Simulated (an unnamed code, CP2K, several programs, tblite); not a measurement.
Energy against volume for a 2-atom cell of CaS started from a crystallographic database, at fixed shape and fractional coordinates, computed by several methods (PBE and r2SCAN, where shown, with plane waves in the unnamed code); the cell shown is that of r2SCAN. Space group Fm-3m (No. 225), cubic; a = 5.696 Å in the conventional setting, 23.10 Å³ an atom. Around Ca lie 6 S at 2.85 Å; around S lie 6 Ca at 2.85 Å. The values are computed, spin-unpolarised, and not measurements. Energies count from each curve's lowest point; fits are third-order Birch-Murnaghan.

```cif
data_structure
_symmetry_space_group_name_H-M 'P 1'
_symmetry_Int_Tables_number 1
_cell_length_a 4.0276
_cell_length_b 4.0276
_cell_length_c 4.0276
_cell_angle_alpha 60.000
_cell_angle_beta 60.000
_cell_angle_gamma 60.000
_cell_volume 46.20
loop_
_atom_site_label
_atom_site_type_symbol
_atom_site_fract_x
_atom_site_fract_y
_atom_site_fract_z
_atom_site_occupancy
Ca1 Ca 0.00000 0.00000 0.00000 1
S1 S 0.50000 0.50000 0.50000 1
```

Problem. PBE/DZVP (CP2K), on the shape of the cell shown, gives
```
V (Å³/atom)  E (meV/atom)
     20.327        101.40
     21.713         28.81
     23.099          0.00
     24.485          3.64
     25.871         31.34
```
What equilibrium volume and bulk modulus follow?

Solution. V₀ = 23.60 Å³ an atom and B₀ = 57 GPa.

light PBE (260 eV, its own mesh), on the shape of the cell shown:
```csv
V (Å³/atom),E (meV/atom)
21.251,35.77
22.175,10.87
23.099,2.86
24.023,0.00
24.947,14.02
25.871,43.96
```
The points scatter about a smooth fit, as a low cutoff and a light mesh can make them, so no fit is quoted.

PBE/SZV (CP2K), on the shape of the cell shown:

| V (Å³/atom) | E (meV/atom) |
| --- | --- |
| 20.327 | 246.03 |
| 21.713 | 124.96 |
| 23.099 | 52.37 |
| 24.485 | 14.01 |
| 25.871 | 0.00 |

The lowest point is an end point, so the minimum isn't bracketed.

PBE, on the shape of its own relaxed cell:
```tsv
V (Å³/atom)	E (meV/atom)
21.899	16.56
22.598	3.92
23.296	0.00
23.995	3.55
24.694	13.52
```
V₀ = 23.30 Å³ an atom and B₀ = 57 GPa.

Problem. GFN2-xTB (tblite), on the shape of the cell shown, as a cluster of 64 atoms at the zone centre, gives
```tsv
V (Å³/atom)	E (meV/atom)
20.327	70.81
21.713	26.43
23.099	4.69
24.485	0.00
25.871	8.12
```
This method gives a far smaller gap than DFT, or none.
What equilibrium volume and bulk modulus follow?

Solution. V₀ = 24.24 Å³ an atom and B₀ = 27 GPa.

Wall times, where recorded: PBE single point in the unnamed code (11 runs, 2 atoms), 0.25 to 0.44 s each on 2 threads. They ran on Arm Neoverse V2. The hosts were shared, and the unnamed code was a development build.
